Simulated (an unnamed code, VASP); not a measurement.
This is a calculation of AgI for VASP 6.6.1.

File POSCAR:

```
AgI
1.0
    0.0000000000      3.2365000000      3.2365000000
    3.2365000000      0.0000000000      3.2365000000
    3.2365000000      3.2365000000      0.0000000000
I Ag
1 1
Direct
    0.7500000000      0.7500000000      0.7500000000
    0.0000000000      0.0000000000      0.0000000000
```

INCAR.step1

```
PREC = Accurate
ENCUT = 520
EDIFF = 1E-5
ISMEAR = -1
SIGMA = 0.05
LREAL = F
LASPH = T
NELM = 80
ALGO = Normal
ISIF = 2
LWAVE = T
LCHARG = F
GGA = PE
```

File INCAR.step2:

```
PREC = Accurate
ENCUT = 520
EDIFF = 1E-7
ISMEAR = -1
SIGMA = 0.05
LREAL = F
LASPH = T
NELM = 80
ALGO = Normal
ISIF = 2
LWAVE = F
LCHARG = F
GGA = PE
LHFCALC = T
HFSCREEN = 0.2
AEXX = 0.15
PRECFOCK = Fast
ISTART = 1
```

File KPOINTS:

```
regular mesh
0
Gamma
  4 4 4
```

Potentials or basis: VASP PAW PBE potentials, release 64 (I, Ag).

The run is started by

```bash
$ cat potpaw_PBE.64/I/POTCAR potpaw_PBE.64/Ag/POTCAR > POTCAR
$ cp INCAR.step1 INCAR
$ mpirun -np 1 vasp_std > vasp.out
$ cp INCAR.step2 INCAR
$ mpirun -np 1 vasp_std > vasp.out
```

Q: Translate it to the unnamed code. Potentials there: unnamed-code PAW.

A: As run (the cutoff follows the program's own potentials):

Contents of input.yaml:

```yaml
crystal:
  lattice:
    - [0.0, 3.2365, 3.2365]
    - [3.2365, 0.0, 3.2365]
    - [3.2365, 3.2365, 0.0]
  atoms:
    - { symbol: I, position: [0.75, 0.75, 0.75] }
    - { symbol: Ag, position: [0.0, 0.0, 0.0] }
hamiltonian:
  xc: { exchange: pbe, correlation: pbe, exx: { coeff: 0.15, omega: 0.2 } }
  pseudopotentials: { kind: paw }
kpoints:
  mp_grid: { grid: [4, 4, 4] }
scf:
  occupations: { method: fermi_dirac, width: 0.05 }
output:
  forces: true
  stress: true
  eigenvalues: true
```

Potentials or basis: unnamed-code PAW.

Launch:

```console
$ dft run input.yaml --threads 2 --pin off --max-ram 5632MiB --backend cpu --events-out ev --progress --plain --runs-dir out
```

Both were run:

|  | VASP | unnamed code | unnamed code less VASP |
| --- | --- | --- | --- |
| gap on the k mesh at the Fermi level (eV) | 2.02 | 2.04 | +0.014 |
| least direct gap on the mesh (eV) | 2.02 | 2.04 | +0.014 |
| pressure (GPa) | 2.2 | 2.2 | +0.07 |

The two sets of potentials don't hold the same shells in valence.

Caveats: the k mesh is coarse (spacing up to 0.42 Å⁻¹), so the values aren't converged, least of all with exact exchange; spin-orbit coupling is left out, which moves the levels of the heavy elements; the PAW data sets were made with another functional, which shifts forces and pressure a little (VASP); the PAW data sets come from PBE, with cores solved anew for the run's functional, which leaves a small shift of forces and pressure (unnamed code); the thresholds are loose for stress (unnamed code).

Run times:

|  | VASP | unnamed code |
| --- | --- | --- |
| wall time | not given | 7.9 s |
| run on | 1 core | 2 threads |
| processor | Intel Xeon Platinum 8488C (Sapphire Rapids) | AMD EPYC 7R13 (Zen 3) |
| GPUs | none | 1 NVIDIA H100 GPU |
| launch command | `mpirun -np 1 vasp_std > vasp.out` | not recorded |

Each time is that of a single run on a shared host, so it is rough. A run may also have computed things that aren't shown. The unnamed code was a development build. These times show the scale of the cost.
